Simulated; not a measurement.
**B interstitial in AlP**

Level of theory: DFT PBE, scalar-relativistic, plane waves, PAW. Run with 420 eV cutoff, 2×2×2 k-mesh, shifted by half a step, Gaussian smearing of 0.01 eV, collinear spin in charge 0, +2 alone.

Host crystal, relaxed:

```
CELL_PARAMETERS angstrom
0.00000 2.75367 2.75367
2.75367 0.00000 2.75367
2.75367 2.75367 0.00000
ATOMIC_POSITIONS crystal
Al 0.00000 0.00000 0.00000
P 0.75000 0.75000 0.75000
```

Supercell of 32 atoms, rows in host cell vectors: 1 1 1; 1 -3 1; 1 1 -3. Atoms relax at the host's cell, keeping the symmetry that the supercell leaves at the site. The cell is small, so energies carry finite-size errors of tenths of an eV. The host's Kohn–Sham gap is 1.63 eV. Atoms are taken from and returned to the elements' standard states. Charged cells are corrected for image charges with the computed static dielectric tensor (mean 10.4) and aligned with the host's potential at far atoms (alignment terms reach 0.15 eV; the program doubts the alignment in some charges, where it is up to 0.15 eV). No band-filling term is added, and the Fermi level counts from the host's valence band top.

Defect: B interstitial at (0.500, 0.500, 0.500) of the host cell.

Q: What is the formation energy of the neutral defect?

A: 5.01 eV.

Q: Does the neutral defect carry a moment, and how do its surroundings relax?

A: It changes the cell's moment by 0.50 μB (a fraction, from partly filled bands). The nearest neighbours before are 4 P at 2.38 Å, 6 Al at 2.75 Å; after relaxation the atoms near the site are 4 P at 2.28 Å, 6 Al at 2.83 Å; the largest move is 0.11 Å.

Q: Charges +3, +2, +1, 0 were computed. Which is stable where in the gap?

A: Among the charges computed the stable one is +2 at the valence band top, changing to +1 at 0.41 eV, changing to 0 at 1.58 eV. In charge +2, 0 the cell has partly filled bands: a level of the defect may be part filled, the carrier may sit in the host's bands, or levels may cross between the k points, so transitions that involve it are doubtful. Without the alignment that the program doubts, the level (+1/0) would lie at 1.73 eV, outside the gap, so these runs don't decide whether the defect changes charge there. Other sites of the defect weren't tried. Levels between neighbouring charges: (+3/+2) -0.03 eV, (+2/+1) 0.41 eV, (+1/0) 1.58 eV.

Time and hardware: 8 of the runs behind this took 0.82 to 39 s of wall time each (median 7.3 s), on 1 to 8 threads of Arm Neoverse V1 or Intel Xeon Platinum 8488C (Sapphire Rapids), where recorded. For example: PBE single point (32 atoms), 3.9 s on 4 threads; PBE relaxation (4 runs, 33 atoms), 9 to 39 s each on 4 threads. Launch command of the longest: `dft run input.yaml --threads 4 --pin off --max-ram 6144MiB --backend cpu --events-out ev --progress --plain --runs-dir out`. This isn't a like-for-like benchmark. Some machines were shared, so the times are rough. The program was a development build.
